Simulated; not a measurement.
**InHg at fixed geometry**

The system is InHg, a database entry, slightly rescaled. Wanted, at the geometry given: gap or metal, charges, bonding, and the stress on the cell.

Computed, not measured: unnamed code, DFT, r2SCAN, no spin polarisation, plane waves, PAW.

**1. The structure**

It takes space group R-3m (No. 166, trigonal). The conventional cell has a = 3.556 Å, b = 3.556 Å, c = 13.110 Å, α = 90.00°, β = 90.00°, γ = 120.00°. In (site symmetry -3m) is surrounded by 6 Hg at 3.00 Å. Hg (site symmetry -3m) has 6 In at 3.00 Å as nearest neighbours.

In its conventional cell, by symmetry (the run takes the cell typed in the input):

```cif
data_structure
_symmetry_space_group_name_H-M 'R-3m:H'
_symmetry_Int_Tables_number 166
_cell_length_a 3.5562
_cell_length_b 3.5562
_cell_length_c 13.1097
_cell_angle_alpha 90.000
_cell_angle_beta 90.000
_cell_angle_gamma 120.000
_cell_volume 143.58
loop_
_atom_site_label
_atom_site_type_symbol
_atom_site_symmetry_multiplicity
_atom_site_Wyckoff_symbol
_atom_site_fract_x
_atom_site_fract_y
_atom_site_fract_z
_atom_site_occupancy
In1 In 3 b 0.66667 0.33333 0.83333 1
Hg1 Hg 3 a 0.00000 0.00000 0.00000 1
```

The run starts from a saved solution of this cell (checkpoint.read), perhaps found on another mesh.

**2. The calculation**

File input.yaml:

```yaml
crystal:
  lattice:
    - [1.77809417, 1.02658556, 4.36990038]
    - [-1.77809417, 1.02658556, 4.36990038]
    - [0.0, -2.05317111, 4.36990038]
  atoms:
    - { symbol: In, position: [0.5, 0.5, 0.5] }
    - { symbol: Hg, position: [0.0, 0.0, 0.0] }
  symmetry: { tolerance: 0.0003 }
kpoints:
  mp_grid: { grid: [9, 9, 9], shift: [0, 0, 0] }
  band_path:
    path:
      - [0.0, 0.0, 0.0]
      - [0.5, 0.5, 0.5]
      - [0.7965412, 0.2034588, 0.5]
      - [0.5, -0.2034588, 0.2034588]
      - [0.5, 0.0, 0.0]
      - [0.0, 0.0, 0.0]
      - [0.3517294, -0.3517294, 0.0]
      - [0.6482706, 0.0, 0.3517294]
      - [0.5, 0.0, 0.5]
      - [0.0, 0.0, 0.0]
    npoints: 15
magnetization:
  spin_polarized: false
scf:
  occupations: { method: cold, width: 0.0232 }
  lower_state_search: "off"
  max_iter: 200
hamiltonian:
  pseudopotentials: { kind: paw }
  xc: r2scan
basis:
  ecutwfc: 500
  fft_grid_basis: typed
output:
  forces: true
  stress: true
  eigenvalues: true
  bader: true
  populations: true
  elf: true
  write_potential: true
  volumetric_format: npy
  dos:
    e_range: [-12, 8]
    de: 0.05
    projected: { site_lists: { Hg: [Hg], In: [In] } }
  write_density: true
checkpoint:
  read: saved_state
```

The run is started by

```bash
> dft run input.yaml --threads 1 --pin off --max-ram 2560MiB --backend cpu --events-out ev --progress --plain --runs-dir out
```

Standard output:

```text
Warning: crystal.lattice misses the space group found at crystal.symmetry.tolerance 3.0e-4 in a digit that the deck types, which is why this is a warning: making the lattice exact moves one of its numbers by a whole unit of that number's last typed decimal, or more. The operation that it misses by the most changes a squared length by the fraction 4.06e-6. The run uses the lattice that is a stretch of the typed one, with no rotation, onto the one that keeps every operation to a double's rounding (on a very oblique basis the stretch itself rounds by more); the deck's lattice vector that moved farthest moved by 2.41e-6 Å. To run the lattice as typed, set crystal.symmetry.tolerance under 4.06e-6, the least fraction by which an operation that the lattice misses changes a squared length (the same key also sets how far an atom may lie from its image, so lowering it can lose operations that the atoms keep only within it), or set crystal.symmetry.detect: false (a key that needs symmetry detection or time reversal refuses this as the deck is read). crystal.lattice made exact, in Å and degrees: [[1.7780962562327465, 1.0265843538477077, 4.369900379608464], [-1.7780962562327465, 1.0265843538477077, 4.369900379608464], [0.0, -2.053168702695418, 4.369900380783071]]. Pasted over the deck's crystal.lattice, beside positions in fractional coordinates, it runs the same cell (given as lengths and angles, that cell in the form's own orientation, a rigid turn of the misfit's size from the one run here, for which a checkpoint.post_process_only pass over this run's state can be refused: where this run relaxes nothing, give such a pass this deck's own crystal.lattice, as typed; behind a relaxation, as crystal.lattice, the state's own cell, identity.cell in its checkpoint.json), and a matrix so pasted ends this notice, except on a very skew basis of the lattice, where the rounding of the pasted numbers themselves can read as a misfit: the cell is then moved again, and that move is told again. The lattice as run is in this notice's lattice.as_run_ang field (Run.prep()["deck_notices"] in Python, the deck_notice line of an events file, deck_notices of dft run --dry-run=json, or deck_notices in record.json in the deck's checkpoint.write directory).
Warning: RAYON_NUM_THREADS=1 ignored (pool sized by the plan → 1); use --threads N
Engine: dft, aarch64-unknown-linux-gnu
Pseudopotentials: kind: paw
Pseudopotential: In, paw, valence charge 13, recommended cutoff 500 eV (meta_gga), In.paw
Pseudopotential: Hg, paw, valence charge 20, recommended cutoff 500 eV (meta_gga), Hg.paw
Functional definition: r2SCAN
  parameter k0 = 0.174
  parameter k1 = 0.065
  parameter a1 = 4.9479
  exchange = r2scan_x(k0 = k0, k1 = k1, a1 = a1)
  correlation = r2scan_c
Crystal: 2 atoms, lattice volume = 47.860 Å³
Basis set: ecut = 500 eV, 1221 PW (Γ), exchange–correlation on 144×144×144 points (64 copies of the dense FFT grid, shifted against one another)
Bands: 21, of which v1, the nominal top of the filled ones, is band 17 counted from 1 (16 counted from 0)
Symmetry: 12 space group operations
Space group: R-3m (ITA 166), of the structure as read, at distance tolerance 1.1e-3 Å
k-points: 85 of 729
Non-local potential: In, projectors of the file, l = 0: 2, l = 1: 2, l = 2: 2, l = 3: 2
Non-local potential: Hg, projectors of the file, l = 0: 3, l = 1: 2, l = 2: 2, l = 3: 1
PAW form: soft (Blöchl's): semilocal exchange-correlation on the pseudo side does not see the compensation charge
PAW frozen core: In, regenerated for the run's functional (the file was generated under x = pbe(κ = 0.804, μ = 0.2195149727645171), c = pbe(β = 0.06672455060314922))
PAW frozen core: Hg, regenerated for the run's functional (the file was generated under x = pbe(κ = 0.804, μ = 0.2195149727645171), c = pbe(β = 0.06672455060314922))
PAW one-centre angular grid: In, 590 points (default); XC on 289 of its mesh's 2783 points in the sphere
PAW one-centre angular grid: Hg, 590 points (default); XC on 160 Gauss nodes
Initial density: read from a saved state, or passed on in memory by an earlier SCF of this step, an earlier step, the calling program or the single point that the run made first
Initial wavefunctions: pseudopotential atomic-orbital guess
Functional: x = r2scan, c = r2scan; τ floored in thin density (d = 2e-4 eV/Å³)
iter 1 solved again at ethr=3.73e-7 eV; its pass at ethr=3.10e-3 eV (dr2=1.23e-4 eV) is discarded
SCF iter   1: F=—  HF=-19439.633264 eV  |F-HF|=—  |Δ(HF+E_count)|=         —  Δρ=6.03e-4  dr2=1.21e-4  dr2_τ=3.40e-4  ethr=3.73e-7  ⟨swp⟩=3.0  Hψ=12158  notcnv=0
preconditioner: auto → Kerker (q_TF=auto, 2.564 Å⁻¹)  [metal: Δε(μ)=0.010 eV  Ē_g=15.261 eV  σ=0.023 eV  W_gap=0.29  n_scr=14 (ndim 8)  ℏωp=26.8 eV  f_vac=0.000  D(μ)=2.29/eV (n_scr^D=22)]
SCF iter   2: F=—  HF=-19439.636491 eV  |F-HF|=—  |Δ(HF+E_count)|=   3.23e-3  S|Δr|=    0.00e0  Δρ=3.90e-4  dr2=6.10e-5  dr2_τ=4.72e-6  ethr=3.65e-7  ⟨swp⟩=2.0  Hψ=3230  notcnv=0
SCF iter   3: F=—  HF=-19439.636550 eV  |F-HF|=—  |Δ(HF+E_count)|=   5.97e-5  S|Δr|=    0.00e0  Δρ=9.69e-5  dr2=4.41e-6  dr2_τ=5.58e-7  ethr=1.85e-7  ⟨swp⟩=2.0  Hψ=2890  notcnv=0
SCF iter   4: F=—  HF=-19439.636564 eV  |F-HF|=—  |Δ(HF+E_count)|=   1.40e-5  S|Δr|=    0.00e0  Δρ=3.87e-5  dr2=8.65e-7  dr2_τ=3.58e-8  ethr=1.34e-8  ⟨swp⟩=2.0  Hψ=2846  notcnv=0
SCF iter   5: F=-19439.636565 eV  HF=-19439.636565 eV  |F-HF|=1.79e-8  |Δ(HF+E_count)|=   7.91e-7  S|Δr|=    0.00e0  Δρ=1.14e-5  dr2=9.87e-8  dr2_τ=1.05e-8  ethr=3.03e-10  ⟨swp⟩=6.7  Hψ=11435  notcnv=0
SCF 1 converged in 5 iterations: F = -19439.636565 eV  dr2 = 9.87e-8
NSCF: frozen V_eff on 136 k-points
SCF converged after 5 iterations
Stability not checked: this state was not tested for a lower state beside it, because cold or Methfessel-Paxton smearing, or corrected tetrahedra, fill the levels in a way that the test cannot read (fill_not_monotonic; see scf.lower_state_search)
Free energy (F): -19439.636565 eV
Harris-Foulkes:  -19439.636565 eV  (|F-HF|=1.79e-8)
Internal energy: -19439.636289 eV  (E = F + TS)
E sigma→0 (E₀):  -19439.636473 eV
Entropy (-TS):   -0.000276 eV (-0.138 meV/atom)
Fermi energy:    13.203888 eV
--- Per-component energies (eV) ---
  E_band       = -446.252496
  E_kinetic    = 847.171946
  E_local      = -3742.787221  (includes V_loc(G=0)·N_el)
  E_nonlocal   = 439.341760
  E_hartree    = 1575.342043
  E_xc         = -410.848230
  E_vxc        = -399.097297  (∫ρ·V_xc dr)
  E_paw        = -14153.081310  (= ΣΔE_a)
  E_vpaw       = -769.362839  (= ΣTr[D̂ρ^β])
  E_aug_tail   = 0.000384  (compensation charges beyond the density's cutoff)
  E_vtau       = 27.799500  (kinetic-family band-sum trace: ∫τ·v_τ [+ j·A + Jᵃ·Aᵃ] dr)
  E_ewald      = -3995.592278
  E_core_change = 0.816618  (= ΣΔE_core)
  E_smearing   = -0.000276  (= −TS)
  E_closure    = -0.000000  (closes the sum)
  Σ components = -19439.636565   (vs F -19439.636565, Δ=0.00e0)
--- Forces (eV/Å), atoms counted from 1 ---
  atom   1  In    -0.00000000     0.00000000     0.00000000
  atom   2  Hg     0.00000000     0.00000000     0.00000000
  max |Σ_I F_I| component: 2.36e-28 eV/Å
--- Stress (GPa, compression-positive) ---
        2.566344      -0.000000       0.000000
       -0.000000       2.566344       0.000000
        0.000000       0.000000       3.498466
  P = ⅓ Tr σ = 2.8771 GPa (28.771 kbar)
--- Band table (eV; the first three rows and the last of 85) ---
  k-point 0: bands = ["-104.6839", "-52.5188", "-52.4783", "-52.4783", "-2.2246", "-2.2077", "-2.2077", "-2.1100", "-2.1100", "2.9261", "5.1288", "5.4516", "5.4516", "5.7035", "5.7035", "11.9375", "13.8360", "20.0255", "20.0255", "23.3688", "24.0375"]
  k-point 1: bands = ["-104.6839", "-52.5187", "-52.4791", "-52.4785", "-2.2190", "-2.2014", "-2.1860", "-2.1199", "-2.1086", "3.1555", "5.1839", "5.4207", "5.5121", "5.6096", "5.6717", "12.0299", "14.1684", "18.4474", "19.7651", "22.6316", "22.7552"]
  k-point 2: bands = ["-104.6839", "-52.5186", "-52.4812", "-52.4791", "-2.2351", "-2.1577", "-2.1430", "-2.1388", "-2.0967", "3.8082", "5.1788", "5.4028", "5.5285", "5.5815", "5.6797", "12.1373", "14.9191", "16.1020", "19.2621", "20.2260", "21.8582"]
  k-point 84: bands = ["-104.6839", "-52.5188", "-52.4791", "-52.4785", "-2.2022", "-2.1750", "-2.1680", "-2.1025", "-2.0857", "4.9644", "5.0150", "5.4003", "5.4164", "5.6311", "5.8695", "6.1898", "18.4994", "19.8910", "21.2776", "23.5527", "23.9291"]
--- Löwdin populations: 2 sites ---
  site symbol       q [e]
     0     In     13.7745
     1     Hg     19.0487
  spilling = 0.005357 (of n_electrons = 33.000000)
--- Bader charges: 2 sites ---
  site symbol  charge [e]  shift [e]
     0     In      0.4329     0.0000
     1     Hg     -0.4329     0.0000
  estimated error of the sums over rays = 1.4e-4 e
```

It took 23 s on 1 thread of Arm Neoverse V2, shared host; peak memory 0.6 GiB.

**3. Forces on the atoms, stress on the cell**

All forces vanish by the symmetry of the sites.

Diagonalising the stress gives 2.57, 2.57, 3.50 GPa, so P = 2.88 GPa (positive in compression).

**4. Bands along the path**

From bands.tsv, levels at the corners of the path, in eV from the Fermi level:

```
point  band 16  band 17  band 18  band 19  band 20  band 21
    Γ    -1.27     0.63     6.82     6.82    10.16    10.83
    T    -7.37     8.17     8.17     8.85     8.85     9.88
   H2    -2.79    -1.79    -1.19     4.05     4.74     9.57
   H0    -2.79    -1.79    -1.19     4.05     4.74     9.57
    L    -4.67     2.05     2.17     5.62     6.45     6.66
    Γ    -1.27     0.63     6.82     6.82    10.16    10.83
   S0    -2.94    -1.89     0.47     1.64     6.72     7.18
   S2    -2.94    -1.89     0.47     1.64     6.72     7.18
    F    -3.39    -1.45    -0.51     2.77     7.69     9.39
    Γ    -1.27     0.63     6.82     6.82    10.16    10.83
```

The same bands between the corners:

```
distance (1/Å)  band 18  band 19
          0.00     6.82     6.82
          0.29     7.14     7.14
          0.58     7.90     8.35
          0.93     6.09     8.94
          1.35     1.23     6.89
          1.77    -1.19     4.05
          1.98     0.24     1.90
          2.19    -0.64     3.02
          2.44    -0.11     3.37
          2.73     2.46     2.84
          3.02     2.17     5.62
          3.43     3.31     5.40
          3.85     5.49     6.61
          4.31     5.23     6.15
          4.81     3.00     3.46
          5.31     0.47     1.64
          5.50    -0.41     3.22
          5.70     0.13     2.23
          5.90    -0.17     1.52
          6.11    -0.86     1.99
          6.32    -0.51     2.77
          6.77     2.07     3.88
          7.22     5.88     6.25
```

**5. States by energy**

Counts of states in windows (eV from the Fermi level; tetrahedra), total and projected:

| from | to | total | Hg s | Hg d | In s | In p |
| --- | --- | --- | --- | --- | --- | --- |
| -8.0 | -7.0 | 7.71 | 0.10 | 7.35 | 0.05 | 0.19 |
| -7.0 | -6.0 | 0.54 | 0.10 | 0.21 | 0.09 | 0.13 |
| -6.0 | -5.0 | 0.59 | 0.13 | 0.11 | 0.16 | 0.17 |
| -5.0 | -4.0 | 0.63 | 0.19 | 0.08 | 0.15 | 0.20 |
| -4.0 | -3.0 | 0.65 | 0.15 | 0.05 | 0.22 | 0.20 |
| -3.0 | -2.0 | 0.59 | 0.12 | 0.03 | 0.19 | 0.23 |
| -2.0 | -1.0 | 0.67 | 0.09 | 0.02 | 0.15 | 0.37 |
| -1.0 | 0.0 | 0.66 | 0.07 | 0.02 | 0.10 | 0.40 |
| 0.0 | 1.0 | 0.80 | 0.09 | 0.02 | 0.12 | 0.45 |
| 1.0 | 2.0 | 0.73 | 0.10 | 0.02 | 0.12 | 0.37 |
| 2.0 | 3.0 | 0.89 | 0.13 | 0.02 | 0.07 | 0.50 |
| 3.0 | 4.0 | 1.03 | 0.12 | 0.01 | 0.05 | 0.58 |

**6. How the electrons are shared**

By element, from the tables in the log (a charge is positive for electrons lost): Löwdin charges also hold the electrons that the projection spills.

| element | atoms | Bader charge (e) | Bader volume (Å³) | Löwdin charge (e) |
| --- | --- | --- | --- | --- |
| In | 1 | +0.43 | 21.9 | -0.78 |
| Hg | 1 | -0.43 | 26.0 | +0.95 |

The Löwdin projection spills 0.5 % of the electrons and depends on the orbitals chosen; where it disagrees with Bader's partition, neither is an observable.

**7. Fields in real space**

Maps in the plane spanned by b and c at height 0.000 along a (axes of the input's cell), one cell: b runs left to right (15 points from zero), c bottom to top (15 points), 43° apart. Near the nuclei they are pseudo-fields.

Valence density. Ten steps from '0' (0.09 e/Å³) to '9' (17.40 e/Å³), finer at the low end (step k begins (100^(k/10) - 1)/99 of the way up):
```
998621000000147
788741000000024
367642100000001
124442100000000
011222100000000
000111000000000
000000000000000
000000000000000
000000000011100
000000000122211
100000000124442
310000000124676
742000000014788
974100000012689
997310000001379
```

ELF. Values, 15 rows by 15 columns:
```
0.63 0.68 0.54 0.45 0.32 0.30 0.27 0.21 0.20 0.21 0.26 0.31 0.30 0.38 0.51
0.49 0.54 0.54 0.49 0.39 0.29 0.28 0.23 0.21 0.20 0.22 0.27 0.31 0.30 0.38
0.36 0.45 0.49 0.48 0.42 0.31 0.27 0.24 0.21 0.21 0.21 0.23 0.28 0.31 0.30
0.30 0.32 0.39 0.42 0.39 0.32 0.27 0.22 0.20 0.21 0.21 0.22 0.23 0.27 0.31
0.29 0.30 0.29 0.31 0.32 0.29 0.25 0.20 0.17 0.19 0.21 0.21 0.21 0.22 0.26
0.24 0.27 0.28 0.27 0.27 0.25 0.21 0.15 0.13 0.15 0.19 0.21 0.21 0.20 0.21
0.20 0.21 0.23 0.24 0.22 0.20 0.15 0.11 0.11 0.13 0.17 0.20 0.21 0.21 0.20
0.20 0.20 0.21 0.21 0.20 0.17 0.13 0.11 0.11 0.15 0.20 0.22 0.24 0.23 0.21
0.24 0.21 0.20 0.21 0.21 0.19 0.15 0.13 0.15 0.21 0.25 0.27 0.27 0.28 0.27
0.29 0.26 0.22 0.21 0.21 0.21 0.19 0.17 0.20 0.25 0.29 0.32 0.31 0.29 0.30
0.30 0.31 0.27 0.23 0.22 0.21 0.21 0.20 0.22 0.27 0.32 0.39 0.42 0.39 0.32
0.36 0.30 0.31 0.28 0.23 0.21 0.21 0.21 0.24 0.27 0.31 0.42 0.48 0.49 0.45
0.49 0.38 0.30 0.31 0.27 0.22 0.20 0.21 0.23 0.28 0.29 0.39 0.49 0.54 0.54
0.63 0.51 0.38 0.30 0.31 0.26 0.21 0.20 0.21 0.27 0.30 0.32 0.45 0.54 0.68
0.80 0.63 0.49 0.36 0.30 0.29 0.24 0.20 0.20 0.24 0.29 0.30 0.36 0.49 0.63
```

Atoms within 0.2 Å of the plane, in fractions of b and c: Hg at (0.00, 0.00).

Along short contacts, where the density is least:

| contact | length (Å) | minimum at (fraction) | density (e/Å³) | ELF |
| --- | --- | --- | --- | --- |
| In1–Hg2 | 2.998 | 0.47 | 0.221 | 0.28 |

```
fraction  In1–Hg2
     0.2     3.32
     0.3    0.774
     0.4     0.28
     0.5    0.226
     0.6    0.388
     0.7     1.35
     0.8     5.83
```

(Smooth valence density in e/Å³ at fractions of each contact.)

**8. Results**

```
                                                 quantity                 value
                                            largest force            0.000 eV/Å
                                                 pressure               2.9 GPa
           formation energy (elements from separate runs)          0.00 eV/atom
                                                character                 metal
density of states, mean within 0.25 eV of the Fermi level   0.7 per eV per cell
                                            Bader charges  In +0.43, Hg -0.43 e
```

Bands cross the Fermi level: a metal; within 0.25 eV of the Fermi level the density of states averages 0.7 per eV per cell, mostly In p (60 %) and In s (14 %). At 2.9 GPa the cell is compressed and would expand. Against the elements' reference phases (In body-centred tetragonal, alpha-Hg (rhombohedral); separate runs with the same functional) the formation energy is 0.00 eV per atom, too near zero to call. By Bader's partition In gives up most (+0.43 e) and Hg takes most (-0.43 e).
